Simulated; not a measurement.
## How the vibrations of NbN change with volume

Method: DFT LDA, scalar-relativistic, plane waves, PAW. Cutoff 420 eV, 16×16×16 k-points (Γ-centred), Fermi-Dirac smearing of 0.15 eV. No spin polarisation. Phonons by linear response, acoustic sum rule imposed.

The cell, relaxed at this level:
```cif
data_structure
_symmetry_space_group_name_H-M 'Fm-3m'
_symmetry_Int_Tables_number 225
_cell_length_a 4.3571
_cell_length_b 4.3571
_cell_length_c 4.3571
_cell_angle_alpha 90.000
_cell_angle_beta 90.000
_cell_angle_gamma 90.000
_cell_volume 82.72
loop_
_atom_site_label
_atom_site_type_symbol
_atom_site_symmetry_multiplicity
_atom_site_Wyckoff_symbol
_atom_site_fract_x
_atom_site_fract_y
_atom_site_fract_z
_atom_site_occupancy
Nb1 Nb 4 b 0.50000 0.00000 0.00000 1
N1 N 4 a 0.00000 0.00000 0.00000 1
```

In a metal, frequencies depend on the k mesh and the smearing, soft modes most.

Cells at 0.98 and 1.02 times the equilibrium volume were relaxed in shape and atoms as far as symmetry leaves them free; γ = −d ln ν / d ln V, modes matched by rank.

Q: Give the optical frequencies at Γ (cm⁻¹) at the three volumes and the mode Grüneisen parameters.

A:
```csv
0.98 V,V,1.02 V,γ,degeneracy
447,421,396,3.04,3
```

Q: What pressures hold the two strained cells, and what bulk modulus follows?

A: 7.37 GPa at 0.98 V and -6.61 GPa at 1.02 V, so B = −dP/d ln V ≈ 349 GPa.

Wall-clock times, where recorded: LDA single point (2 runs, 2 atoms), 1.6 to 1.7 s each on one thread of Intel Xeon 6975P-C (Granite Rapids); LDA phonon run (3 runs), 15 to 16 s each on one thread of Intel Xeon 6975P-C (Granite Rapids); LDA cell relaxation (2 atoms), 28 s on one thread of AMD EPYC (Zen 3). The times give a sense of scale, and aren't a controlled comparison. The hosts were shared, and the program was a development build.
